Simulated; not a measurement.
A first try at a relaxation followed by a look at the electronic structure of Cd, space group Im-3m, using the program through its Python package.

Input file `POSCAR`:
```text
Cd
1.0
  -1.78432200    1.78432200    1.78432200
   1.78432200   -1.78432200    1.78432200
   1.78432200    1.78432200   -1.78432200
Cd
1
Direct
   0.00000000    0.00000000    0.00000000
```

Script `cd.py`:
```python
'''From the given cell of Cd to a relaxed cell, its gap and its density of states.'''

import dft as az
from ase.io import read
import numpy as np

FILLING = 'methfessel_paxton'
SIGMA = 0.1


def count_gap(report):
    # lowest empty less highest filled band, counting bands; zero where they overlap
    return max(report.get('gap_by_band_count_ev') or 0.0, 0.0)


def configured(crystal, spacing):
    return (
        crystal.calculation()
        .functional(az.Functional.R2SCAN)
        .basis(21 * az.Ha)
        .occupations(FILLING, width=SIGMA)
        .kpoints(spacing=spacing)
    )


def main() -> None:
    atoms = read('POSCAR', format='vasp')
    cell = az.Crystal.from_ase(atoms)

    relaxed = configured(cell, 0.34).relax(cell=True, force_tolerance=0.02, max_steps=40).checkpoint(write='relax.run', compress=False).run(threads=1, backend='cpu')
    cell = np.asarray(relaxed.lattice.cell_ang)
    print('relaxed edges (A):', np.linalg.norm(cell, axis=1).round(4), ' volume:', round(abs(np.linalg.det(cell)), 3), 'A^3')
    for site in relaxed.lattice.sites:
        print(' ', site.symbol, np.round(site.position_frac, 4) + 0.0)

    final = az.Crystal.from_checkpoint('relax.run')
    result = configured(final, 0.26).stress().band_table().density_of_states(energy_step=0.05).run(threads=1, backend='cpu')
    r = result.report
    dos = result.density_of_states
    print(f'pressure at the relaxed cell {np.trace(r["stress_gpa"]) / 3:.3f} GPa, gap by band count {count_gap(r):.3f} eV')
    if count_gap(r) == 0:
        print('states/eV at the Fermi level:', round(float(np.interp(dos.fermi_ev, dos.energies_ev, dos.spin_summed_g_bin_mean_per_ev)), 3))


if __name__ == '__main__':
    main()
```

```console
$ python cd.py
relaxed edges (A): [3.0509 3.0509 3.0509]  volume: 21.861 A^3
  Cd [0. 0. 0.]
DeckWarning: crystal.checkpoint: the structure is that of relax.run, a `relax` run, at its step 3: its result, under r2scan at a charge of 0 e; 1 atoms read, 0 with a starting moment [...]
pressure at the relaxed cell 0.205 GPa, gap by band count 0.000 eV
Traceback (most recent call last):
  File "cd.py", line 46, in <module>
    main()
    ~~~~^^
  File "cd.py", line 42, in main
    print('states/eV at the Fermi level:', round(float(np.interp(dos.fermi_ev, dos.energies_ev, dos.spin_summed_g_bin_mean_per_ev)), 3))
                                                                 ^^^^^^^^^^^^
AttributeError: 'builtin_function_or_method' object has no attribute 'fermi_ev'
$ echo $?
1
```
(Warnings from the package without file and line, shortened.)

Why does it end like this?

The fault: a method is named but not called. The change:

```diff
--- before
+++ after
@@ -38,3 +38,3 @@
     r = result.report
-    dos = result.density_of_states
+    dos = result.density_of_states()
     print(f'pressure at the relaxed cell {np.trace(r["stress_gpa"]) / 3:.3f} GPa, gap by band count {count_gap(r):.3f} eV')
```

After the fix:

```console
$ python cd.py
relaxed edges (A): [3.0509 3.0509 3.0509]  volume: 21.861 A^3
  Cd [0. 0. 0.]
DeckWarning: crystal.checkpoint: the structure is that of relax.run, a `relax` run, at its step 3: its result, under r2scan at a charge of 0 e; 1 atoms read, 0 with a starting moment [...]
pressure at the relaxed cell 0.205 GPa, gap by band count 0.000 eV
states/eV at the Fermi level: 0.351
```
(Warnings from the package without file and line, shortened.)

What to keep in mind:
- The mesh is modest for a metal, so energies can be off by several to tens of meV an atom and pressures by half a GPa or more; differences at equal mesh fare better.
- An absolute Fermi energy rests on an arbitrary zero of the periodic potential and has no direct meaning.
- A gap by band count of zero or less means overlapping bands, a metal.
- This isn't the structure that Cd takes at ambient conditions.
- Levels are Kohn-Sham eigenvalues on this mesh, without spin-orbit coupling.
- Where the second run takes another functional or mesh than the relaxation, its pressure isn't zero; pressure is positive in compression.
- The computed bands are complete only to about 8.0 eV above the Fermi level; beyond that the density of states is undercounted.
- Run time: 6.7 s on 1 thread of Arm Neoverse V2, on a shared host, peak memory 0.47 GiB.

(Lines on the test bed's own set-up are left out of the output.)
